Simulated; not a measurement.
B2W:

```
W B
1.0
     3.02000    0.00000    0.00000
    -1.51000    2.61540    0.00000
     0.00000    0.00000    3.05000
W B
1 2
Direct
  0.00000 0.00000 0.00000
  0.66667 0.33333 0.50000
  0.33333 0.66667 0.50000
```

| Property | Result |
| --- | --- |
| Program | unnamed code |
| Task | relaxation of cell and atoms |
| Functional | PBE |
| Potentials or basis | built-in PAW |
| Cutoff | 420 eV (not typed: the program's choice for these potentials) |
| k mesh | 10 × 10 × 9 |
| Occupations | fermi-dirac, width 0.05 eV |
| Spin | no spin polarisation |

At the start: volume 8.03 Å³/atom.

Where does the relaxation end?

It ends after 11 steps and the volume is 8.86 Å³/atom (+10.3 %); space group P6/mmm (No. 191, to 0.05 Å).

The path:
```tsv
step	energy change (eV)	largest force (eV/Å)	volume (Å³)
1	0.0000	0.0000	24.09
2	-0.2860	0.0000	26.00
3	-0.3140	0.0000	26.44
4	-0.3204	0.0000	26.78
5	-0.3290	0.0000	26.61
6	-0.3294	0.0000	26.55
7	-0.3294	0.0000	26.54
8	-0.3294	0.0000	26.55
9	-0.3359	0.0000	26.55
10	-0.3359	0.0000	26.57
11	-0.3359	0.0000	26.57
```

Final structure:
```xyz
3
Lattice="3.0275 0.0000 0.0000 -1.5137 2.6218 0.0000 0.0000 0.0000 3.3472" Properties=species:S:1:pos:R:3 pbc="T T T"
W     0.0000    0.0000    0.0000
B     1.5137    0.8739    1.6736
B     0.0000    1.7479    1.6736
```

Caveat: the plane-wave basis is chosen anew once the cell has moved, so the energies of steps on either side of that aren't comparable.

Cost: the PBE cell relaxation behind this (3 atoms in its input) took 8.7 s of wall time on 2 threads of Arm Neoverse V2, with a peak memory of 0.32 GiB. Launch command: `dft run input.yaml --threads 2 --pin off --max-ram 5632MiB --backend cpu --events-out ev --progress --plain --runs-dir out`. The host was shared, so the time is rough. The program was a development build.
